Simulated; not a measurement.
# Ba2N: properties at the relaxed cell

One table from this session's results is given with a row withheld; the runs are named, their logs left out.

Program: an electronic-structure code. Level of theory: DFT PBEsol, scalar-relativistic, plane waves, PAW. These are calculated values, not measurements.

1 further run of the same task is left out (set aside as unsound or not needed).

**The structure to begin with**

The structure is trigonal, space group R-3m (No. 166). Conventional cell: a = 3.924 Å, b = 3.924 Å, c = 22.437 Å, α = 90.00°, β = 90.00°, γ = 120.00°. Around Ba (site symmetry 3m) lie 3 N at 2.70 Å. N (site symmetry -3m) has 6 Ba at 2.70 Å in its first shell of neighbours.

As a file:

```
CELL_PARAMETERS angstrom
1.96206 1.13280 7.47902
-1.96206 1.13280 7.47902
0.00000 -2.26560 7.47902
ATOMIC_POSITIONS crystal
Ba 0.26747 0.26747 0.26747
Ba 0.73253 0.73253 0.73253
N 0.00000 0.00000 0.00000
```

This cell was relaxed beforehand with the same method: volume 33.25 Å³/atom, gap on the mesh none (metal).

Set-up of the first run:

input.yaml

```yaml
crystal:
  lattice:
    - [1.9953990947, 1.1520442045, 7.35967]
    - [-1.9953990947, 1.1520442045, 7.35967]
    - [0.0, -2.3040884089, 7.35967]
  atoms:
    - { symbol: Ba, position: [0.2669, 0.2669, 0.2669] }
    - { symbol: Ba, position: [0.7331, 0.7331, 0.7331] }
    - { symbol: "N", position: [0.0, 0.0, 0.0], spin: 1.0 }
basis:
  ecutwfc: 420
kpoints:
  mp_grid: { grid: [6, 6, 6] }
hamiltonian:
  xc: pbesol
scf:
  occupations: { method: gaussian, width: 0.1 }
  lower_state_search: "off"
output:
  forces: true
  stress: true
  eigenvalues: true
  populations: true
magnetization:
  spin_polarized: true
```

On the command line:

```console
dft run input.yaml --threads 1 --pin off --max-ram 2560MiB --backend cpu --events-out ev --progress --plain --runs-dir out
```

Steps of the session up to this table: Bands, states and charges; Electronic structure at the relaxed geometry; The cell scaled to 0.97 of its volume; Point at V/V0 = 1.03; The cell scaled to 0.94 of its volume; Point at V/V0 = 1.06.

One of the session's tables, all rows but one given; the rest of the session is left out.

It belongs to the step «Energy against volume». 

```
volume (Å³/atom)  energy above the lowest point (meV/atom)  pressure (GPa)
          31.251                                       7.9            1.32
          32.249                                         ?               ?
          33.246                                       0.0           -0.01
          34.243                                       1.6           -0.52
          35.241                                       6.2           -0.96
```

**Question.** Estimate the row for volume (Å³/atom) = 32.249.

Worked estimate for «energy above the lowest point (meV/atom)». A straight line through the neighbours (31.251, 7.9) and (33.246, 0.0) gives 7.9 + (0.0 − 7.9) × (32.249 − 31.251) / (33.246 − 31.251) = 3.9; a parabola fitted to 3 rows on both sides gives 2.1.

As computed: energy above the lowest point (meV/atom): 1.9; pressure (GPa): 0.62. In «energy above the lowest point (meV/atom)» the line misses by +2.0 and the parabola by +0.2.

Caveats from the session: Warnings in the runs' records: seeded moment not kept.

Wall-clock times with 3 atoms in the input, where recorded: PBEsol single point (2 runs), 17 to 87 s each; PBEsol cell relaxation, 2 min; PBEsol fixed-volume relaxation (4 runs), 1.9 to 2.2 min each. They ran on one thread of Arm Neoverse V1. The times give a sense of scale, and aren't a controlled comparison. The hosts were shared with other jobs. The program was a development build.
